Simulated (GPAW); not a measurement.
# Ni (Fm-3m) in GPAW: a series of runs, part 2 of 2

GPAW 26.7.0. Earlier steps stand in the parts before.

**3. Single point, PBE, collinear spin, ferromagnetic start**

The input, run.py:

```python
from ase.dft.bandgap import bandgap
from ase.io import read, write
from ase.units import GPa
from gpaw import GPAW, PW

atoms = read('Ni.xyz')
atoms.set_initial_magnetic_moments([1.0])

calc = GPAW(mode=PW(600),
            xc='PBE',
            kpts={'size': (13, 13, 13), 'gamma': True},
            occupations={'name': 'methfessel-paxton', 'order': 0, 'width': 0.027000000000000003},
            nbands=17,
            convergence={'density': 1e-05, 'energy': 1e-05},
            maxiter=150,
            txt='gpaw.txt')
atoms.calc = calc
energy = atoms.get_potential_energy()
forces = atoms.get_forces()
stress = atoms.get_stress()
calc.write('gs.gpw')
write('result.traj', atoms)
print(f'Energy: {energy:.6f} eV')
print('Forces (eV/A):')
print(forces.round(4))
print('Stress (GPa):', (stress / GPa).round(3))
print('Moments:', calc.get_magnetic_moments().round(3))
print('Fermi level:', round(calc.get_fermi_level(), 4), 'eV')
print(f'Gap: {bandgap(calc)[0]:.4f} eV, direct: {bandgap(calc, direct=True)[0]:.4f} eV')
```

The input, Ni.xyz:

```xyz
1
Lattice="0.0000000000 1.7375729330 1.7375729330 1.7375729330 0.0000000000 1.7375729330 1.7375729330 1.7375729330 0.0000000000" Properties=species:S:1:pos:R:3 pbc="T T T"
Ni     0.0000000000      0.0000000000      0.0000000000
```

Potentials or basis: GPAW PAW data sets (gpaw-data 1.2.1), pw.

Launch:

```console
> OMP_NUM_THREADS=1 python run.py
```

gpaw.txt:

```text
__  _  _
 | _ |_)|_||  |
 |__||  | ||/\| - 26.7.0

Input parameters:
  mode=PW(ecut=600.0),
  convergence={'density': 1e-05, 'energy': 1e-05},
  kpts=MonkhorstPack(size=(13, 13, 13), gamma=True),
  maxiter=150,
  nbands=17,
  occupations=Occupations(name='methfessel-paxton', order=0, width=0.027000000000000003),
  xc=XC(name='PBE')

Diagonalizing LCAO Hamiltonian
Converting LCAO to pw mode

       Ni

Atoms  # Å, Bohr magnetons
|   | symbol |        x |        y |        z |    initial magnetic moments |
|---|--------|----------|----------|----------|-----------------------------|
| 0 |     Ni | 0.000000 | 0.000000 | 0.000000 | ( 0.0000,  0.0000,  1.0000) |

Unit cell  # Å
| periodic |        x |        y |        z |  lengths |    angles |
|----------|----------|----------|----------|----------|-----------|
|      yes | 0.000000 | 1.737573 | 1.737573 | 2.457299 | 60.000000 |
|      yes | 1.737573 | 0.000000 | 1.737573 | 2.457299 | 60.000000 |
|      yes | 1.737573 | 1.737573 | 0.000000 | 2.457299 | 60.000000 |

Number of symmetries: 48
Symmetry operations  # r_c * U_cc + t_c -> r_c
|    | kind |            matrix            |
|----|------|------------------------------|
|  0 |  σ   |  1, 0, 0,  1, 0,-1,  1,-1, 0 |
|  1 |  C2  |  1, 0, 0,  1,-1, 0,  1, 0,-1 |
|  2 |  E   |  1, 0, 0,  0, 1, 0,  0, 0, 1 |
|  3 |  σ   |  1, 0, 0,  0, 0, 1,  0, 1, 0 |
|  4 |  C4  |  1, 0,-1,  1, 0, 0,  1,-1, 0 |
|  5 |  S6  |  1, 0,-1,  1,-1, 0,  1, 0, 0 |
|  6 |  σ   |  1, 0,-1,  0, 1,-1,  0, 0,-1 |
|  7 |  C3  |  1, 0,-1,  0, 0,-1,  0, 1,-1 |
|  8 |  S6  |  1,-1, 0,  1, 0, 0,  1, 0,-1 |
|  9 |  C4  |  1,-1, 0,  1, 0,-1,  1, 0, 0 |
| 10 |  C3  |  1,-1, 0,  0,-1, 1,  0,-1, 0 |
| 11 |  σ   |  1,-1, 0,  0,-1, 0,  0,-1, 1 |
| 12 |  σ   |  0, 1, 0,  1, 0, 0,  0, 0, 1 |
| 13 |  C4  |  0, 1, 0,  0, 1,-1, -1, 1, 0 |
| 14 |  C3  |  0, 1, 0,  0, 0, 1,  1, 0, 0 |
| 15 |  S6  |  0, 1, 0, -1, 1, 0,  0, 1,-1 |
| 16 |  C2  |  0, 1,-1,  1, 0,-1,  0, 0,-1 |
| 17 |  σ   |  0, 1,-1,  0, 1, 0, -1, 1, 0 |
| 18 |  S4  |  0, 1,-1,  0, 0,-1,  1, 0,-1 |
| 19 |  C4  |  0, 1,-1, -1, 1, 0,  0, 1, 0 |
| 20 |  C3  |  0, 0, 1,  1, 0, 0,  0, 1, 0 |
| 21 |  σ   |  0, 0, 1,  0, 1, 0,  1, 0, 0 |
| 22 |  S6  |  0, 0, 1,  0,-1, 1, -1, 0, 1 |
| 23 |  C4  |  0, 0, 1, -1, 0, 1,  0,-1, 1 |
| 24 |  S4  |  0, 0,-1,  1, 0,-1,  0, 1,-1 |
| 25 |  C3  |  0, 0,-1,  0, 1,-1,  1, 0,-1 |
| 26 |  C2  |  0, 0,-1,  0,-1, 0, -1, 0, 0 |
| 27 |  S6  |  0, 0,-1, -1, 0, 0,  0,-1, 0 |
| 28 |  S4  |  0,-1, 1,  1,-1, 0,  0,-1, 0 |
| 29 |  C4  |  0,-1, 1,  0, 0, 1, -1, 0, 1 |
| 30 |  C2  |  0,-1, 1,  0,-1, 0,  1,-1, 0 |
| 31 |  σ   |  0,-1, 1, -1, 0, 1,  0, 0, 1 |
| 32 |  C3  |  0,-1, 0,  1,-1, 0,  0,-1, 1 |
[... 100 lines left out ...]
  SVD Regularization: 0.005
  Good broyden scale: 1.0
  Trust region scale: 1.0
  Backstep threshold: 4.0
  History deletion threshold: 6.0
  Fourier metric: weight=20.0, sigma=0.015

occupation numbers:
  Methfessel-Paxton:
    width: 0.0270  # eV
    order: 0

poisson solver:
  ecut: 4800.0  # eV

xc functional:
  name: PBE with 2 nearest neighbor stencil

convergence criteria:
- Maximum integral of absolute [dens]ity change: 1e-05 electrons / valence electron
- Maximum [total energy] change in last 3 cyles: 1e-05 eV / valence electron
- Maximum integral of absolute [eigenst]ate change: 4e-08 eV^2 / valence electron
maximum number of iterations: 150

SCF iterations
|iter     | |      energy | eigst |  dens |  magmom |
|---------|-|-------------|-------|-------|---------|
|iter:   1| |   -7.148962 | -0.03 |       |  +1.0009|
|iter:   2| |   -7.158471 | -2.95 | -1.46 |  +0.9839|
|iter:   3| |   -7.264759 | -2.65 | -1.49 |  +0.7618|
|iter:   4| |   -7.275794 | -3.09 | -1.82 |  +0.6221|
|iter:   5| |   -7.275614 | -4.68 | -2.48 |  +0.6419|
|iter:   6| |   -7.275666 | -6.53 | -3.24 |  +0.6412|
|iter:   7| |   -7.275712c| -6.02 | -3.38 |  +0.6393|
|iter:   8| |   -7.275712c| -8.23c| -4.13 |  +0.6393|
|iter:   9| |   -7.275712c| -7.90c| -4.57 |  +0.6394|
|iter:  10| |   -7.275712c| -8.41c| -5.11c|  +0.6394|

Converged in 10 steps
Energy contributions relative to reference atoms: (reference = -41367.998447)

Energy contributions:
  Kinetic:           7.970317
  Coulomb:          -5.778280
  Zero:              0.081147
  External:          0.000000
  Xc:               -9.548721
  Entropy:          -0.000349
  Spinorbit:         0.000000
  ----------------------------
  Free energy:      -7.275886
  Extrapolated:     -7.275712

dipole moment: (-7.128308, -7.128308, -7.128308)  # |e|*Ang

Total magnetic moment: (0.000000, 0.000000, 0.639427)

Local magnetic moments
|        x |        y |        z |
|----------|----------|----------|
| 0.000000 | 0.000000 | 0.675543 |  # Ni   0

Fermi level: 9.081
Eigenvalues  # (at kpt = [0.000, 0.000, 0.000])
| band index |      eig [eV] | occ [0-1] |      eig [eV] | occ [0-1] |
|------------|---------------|-----------|---------------|-----------|
|          0 |       -54.982 |     1.000 |       -54.144 |     1.000 |
|          1 |       -54.982 |     1.000 |       -54.144 |     1.000 |
|          2 |       -54.982 |     1.000 |       -54.144 |     1.000 |
|          3 |        -0.402 |     1.000 |        -0.437 |     1.000 |
|          4 |         6.454 |     1.000 |         7.238 |     1.000 |
|          5 |         6.454 |     1.000 |         7.238 |     1.000 |
[... 9 lines left out ...]
|         15 |        39.628 |     0.000 |        39.773 |     0.000 |
|         16 |        42.962 |     0.000 |        42.818 |     0.000 |

No gap
No difference between direct/indirect transitions

Forces  # eV/Ang
|       x |       y |       z |
|---------|---------|---------|
| 0.00000 | 0.00000 | 0.00000 |  # Ni   0

Stress tensor  # eV/Ang^3
|         x |         y |         z |
|-----------|-----------|-----------|
| -0.065268 | -0.000000 |  0.000000 |
| -0.000000 | -0.065268 |  0.000000 |
|  0.000000 |  0.000000 | -0.065268 |

# Writing to gs.gpw (mode='')
```

stdout:

```text
Energy: -7.275712 eV
Forces (eV/A):
[[0. 0. 0.]]
Stress (GPa): [-10.457 -10.457 -10.457   0.      0.     -0.   ]
Moments: [0.676]
Fermi level: 9.0805 eV
Gap: 0.0000 eV, direct: 0.0000 eV
```

What came out:

```yaml
Free_energy: -7.2759 eV
Pressure: 10.5 GPa
Band_gap_on_the_k_mesh: none (metal or under the smearing width)
Net_moment: 0.64 μB per cell
Site_moments: Ni +0.68 μB
```

Levels at points of the mesh, in eV from the Fermi level:
Spin up:
```
           k point  band 6  band 7  band 8  band 9  band 10  band 11
(0.00, 0.00, 0.00)   -2.63   -2.63   -1.35   -1.35    23.92    27.86
```
Spin down:
| k point | band 4 | band 5 | band 6 | band 7 | band 8 | band 9 | band 10 | band 11 | band 12 | band 13 |
| --- | --- | --- | --- | --- | --- | --- | --- | --- | --- | --- |
| (0.00, 0.00, 0.00) | -9.52 | -1.84 | -1.84 | -1.84 | -0.75 | -0.75 | 23.73 | 27.83 | 27.83 | 27.83 |

Caveat: the stock nickel data set gives pressures a few GPa off other programs.

**4. Single point, PBE, collinear spin, ferromagnetic start**

Changes to run.py since step 3:

```diff
@@ -2,6 +2,7 @@
 from ase.io import read, write
-from ase.units import GPa
+from ase.units import Bohr, GPa
 from gpaw import GPAW, PW
+from gpaw.elf import elf_from_dft_calculation
 
-atoms = read('Ni.xyz')
+atoms = read('POSCAR')
 atoms.set_initial_magnetic_moments([1.0])
@@ -11,3 +12,3 @@
             kpts={'size': (13, 13, 13), 'gamma': True},
-            occupations={'name': 'methfessel-paxton', 'order': 0, 'width': 0.027000000000000003},
+            occupations={'name': 'methfessel-paxton', 'order': 0, 'width': 0.028000000000000004},
             nbands=17,
@@ -29 +30,7 @@
 print(f'Gap: {bandgap(calc)[0]:.4f} eV, direct: {bandgap(calc, direct=True)[0]:.4f} eV')
+
+# fields on the real-space grid
+write('density.cube', atoms, data=calc.get_pseudo_density() * Bohr**3)
+write('potential.cube', atoms, data=calc.get_electrostatic_potential())
+write('spin.cube', atoms, data=(calc.get_pseudo_density(spin=0) - calc.get_pseudo_density(spin=1)) * Bohr**3)
+write('elf.cube', atoms, data=elf_from_dft_calculation(calc).data)
```

The input, POSCAR:

```
Ni
1.0
    0.0000000000      1.7375729330      1.7375729330
    1.7375729330      0.0000000000      1.7375729330
    1.7375729330      1.7375729330      0.0000000000
Ni
1
Direct
    0.0000000000      0.0000000000      0.0000000000
```

Launch:

```console
> OMP_NUM_THREADS=1 python run.py
```

Hardware: 1 thread of Intel Xeon Platinum 8488C (Sapphire Rapids), shared host.

It converged, with:

| Item | Value |
| --- | --- |
| Free energy | -7.2759 eV |
| Pressure | 10.5 GPa |
| Band gap on the k mesh | none (metal or under the smearing width) |
| Net moment | 0.64 μB per cell |
| Site moments | Ni +0.68 μB |

Levels at points of the mesh, in eV from the Fermi level:
Spin up:
```tsv
k point	band 6	band 7	band 8	band 9	band 10	band 11
(0.00, 0.00, 0.00)	-2.63	-2.63	-1.35	-1.35	23.92	27.86
```
Spin down:
| k point | band 5 | band 6 | band 7 | band 8 | band 9 | band 10 | band 11 | band 12 |
| --- | --- | --- | --- | --- | --- | --- | --- | --- |
| (0.00, 0.00, 0.00) | -1.84 | -1.84 | -1.84 | -0.75 | -0.75 | 23.73 | 27.83 | 27.83 |

Caveat: the stock nickel data set gives pressures a few GPa off other programs.

**5. Overview**

```csv
task,level,potentials or basis,cell,smearing,eigensolver,optimizer,fmax,max steps,convergence,gap on the mesh (eV),pressure (GPa),moment (μB)
relaxation of cell and atoms,BLYP+D4,"PAW data sets generated in the run's folder for this functional, pw",relaxed,fermi-dirac 0.05 eV,davidson,BFGS,0.01 eV/Å,60,density=1e-05 forces=0.0001,none,0.1,0.62
single point,PBE,"GPAW PAW data sets (gpaw-data 1.2.1), pw",as given,gaussian 0.027 eV,-,-,-,-,-,none,10.5,0.64
single point,PBE,"GPAW PAW data sets (gpaw-data 1.2.1), pw",as given,gaussian 0.028 eV,-,-,-,-,-,none,10.5,0.64
```

Alike in all rows: spin collinear, ferromagnetic start; k mesh 13 × 13 × 13; cutoff (eV) 600.

Caveats: the stock nickel data set gives pressures a few GPa off other programs; each step starts from the last one's moments, so a moment once lost doesn't come back (some runs); the real-space grid changes only in steps as the cell moves (some runs); pairwise dispersion overbinds metals, which lowers pressure and volume (some runs).

Absolute energies hang on the potentials; compare differences alone.
